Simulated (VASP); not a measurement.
InRh under changes of volume

One of the cells (16.649 Å³/atom); the others are scaled copies at fixed shape and fractional positions:

```xyz
2
Lattice="3.2172 0.0000 0.0000 0.0000 3.2172 0.0000 0.0000 0.0000 3.2172" Properties=species:S:1:pos:R:3 pbc="T T T"
In    1.6086    1.6086    1.6086
Rh    0.0000    0.0000    0.0000
```

| Item | Value |
| --- | --- |
| Program | VASP 6.6.1 |
| Functional | PBEsol |
| Potentials or basis | VASP PAW PBE potentials, release 64 (In_d, Rh_pv) |
| Cutoff | 520 eV |
| k mesh | 8 × 8 × 8 |
| Occupations | fermi-dirac, width 0.05 eV |
| Spin | no spin polarisation |

| volume (Å³/atom) | energy over the lowest point (meV/atom) | pressure (GPa) |
| --- | --- | --- |
| 15.343 | 28.11 | 11.3 |
| 15.670 | 9.64 | 6.7 |
| 15.996 | 0.00 | 2.6 |
| 16.649 | 3.37 | -4.2 |
| 16.976 | 14.64 | -7.0 |
| 17.302 | ? | ? |

Question: What does the run at 17.302 Å³/atom give?

Answer: Energy over the lowest point 31.28 meV/atom; pressure -9.5 GPa.

Worked out: A Birch-Murnaghan fit of order 3 (a polynomial in V^(-2/3)) to the other rows has its minimum at 16.24 Å³/atom with B0 = V·E''(V) = 174 GPa and B' = 5.1. It gives 31.31 meV/atom at 17.302 Å³/atom, against the run's 31.28, and -dE/dV = -9.4 GPa, against -9.5.

Energies are extrapolated to zero smearing.

Caveats: the PAW data sets were made with another functional, which shifts forces and pressure a little.

Run times: 5 timed runs behind this (PBEsol equation of state; inputs of 2 atoms) needed 6.5 to 6.8 s of wall time each (median 6.7 s), on one MPI rank of Intel Xeon 6975P-C (Granite Rapids). Launch command: `mpirun -np 1 vasp_std > vasp.out`. The hosts were shared, so the times are rough.
